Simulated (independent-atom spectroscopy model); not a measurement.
## Ca₃BN₃: calculated X-ray and electron spectroscopy data

Density 2.777 g/cm³ (from a cell in the Crystallography Open Database); formula mass 173 g/mol; mass fractions Ca 69.5 %, B 6.2 %, N 24.3 %.

**Electron mean free paths.** Computed with TPP-2M (inelastic) and free-atom Dirac partial waves (elastic, transport); the effective attenuation length for overlayers is L = λ(1 − 0.738 ω) with albedo ω = λ/(λ + λ_tr). The TPP-2M gap parameter is set to 0, which shortens the paths if the solid is an insulator. Both formulas are extrapolated above 2 keV.

TPP-2M valence count per formula unit: 24; free-electron plasmon energy 17.9 eV.

```tsv
energy (eV)	inelastic λ (nm)	elastic (nm)	transport (nm)	albedo	attenuation length (nm)
100	0.525	0.284	0.702	0.428	0.359
190	0.718	0.409	1.38	0.343	0.537
200	0.740	0.421	1.45	0.337	0.556
700	1.74	0.921	7.39	0.190	1.49
1250	2.72	1.37	17.4	0.135	2.45
1400	2.97	1.49	20.6	0.126	2.70
2000	3.96	1.93	35.6	0.100	3.67
3000	5.52	2.62	67.7	0.075	5.21
```

**Photoelectron survey.** Peak areas are calculated for a homogeneous solid (computed cross sections, dipole angular factors, TPP-2M paths, tabulated binding energies of the elements, no chemical shifts). The TPP-2M gap parameter is set to 0, which shortens the paths if the solid is an insulator. Listed are full shells bound by more than 14 eV, with kinetic energy above 150 eV and area above 1 % of the strongest (a doublet is listed only if both partners pass the cuts on binding and kinetic energy, and then whole if its stronger partner passes 1 %); Auger lines and the 2s levels of N, O and F are left out, and shallow levels are bands in real solids.

Conditions: photon energy 1486.7 eV, 54.7° between source and analyser.

```
binding energy (eV)  assignment  relative intensity
               25.4       Ca 3p                18.6
               44.3       Ca 3s                12.8
              188.0        B 1s                 5.4
              346.2    Ca 2p3/2               100.0
              349.7    Ca 2p1/2                51.3
              401.6        N 1s                52.5
              438.4       Ca 2s                74.6
```

**Core-loss edges.** Simulated for a thin specimen: atoms × partial cross section (first Born approximation, Dirac-Hartree-Slater continuum), single scattering, no white lines or giant resonances. Listed are K, p, d and f edges from 35 to 3200 eV; where a pair is split by more than 0.35 of the window only the lower edge is given, and overlap of windows is ignored.

Conditions: 300 keV beam, collection semi-angle 20 mrad, window 100 eV.

```tsv
edge (eV)	assignment	relative intensity	cross section (b)
188	B K	29.4	11000
346	Ca L2,3	100.0	12400
402	N K	22.8	2840
```

**X-ray fluorescence.** Simulated primary fluorescence of a thick homogeneous sample (Sherman equation, xraylib cascade cross sections); no secondary enhancement or detector response. Only a fixed set of main lines is modelled (Kα, Kβ; from Sc Lℓ, Lη, Lα, Lβ1-4,6,15, Lγ1-3; from Gd Mα and Mβ, which are rough), and Siegbahn partners within 80 eV are merged at their weighted mean. Lines under 1 keV or 0.3 % are left out.

Conditions: 8.048 keV photons, incidence 30°, take-off 60° from the surface.

```
energy (keV)  assignment  relative intensity  depth (μm)
       3.690    Ca Kα1,2               100.0         9.3
       4.013    Ca Kβ1,3                13.6          10
```

The depth is the 1/e sampling depth of each line in this geometry.
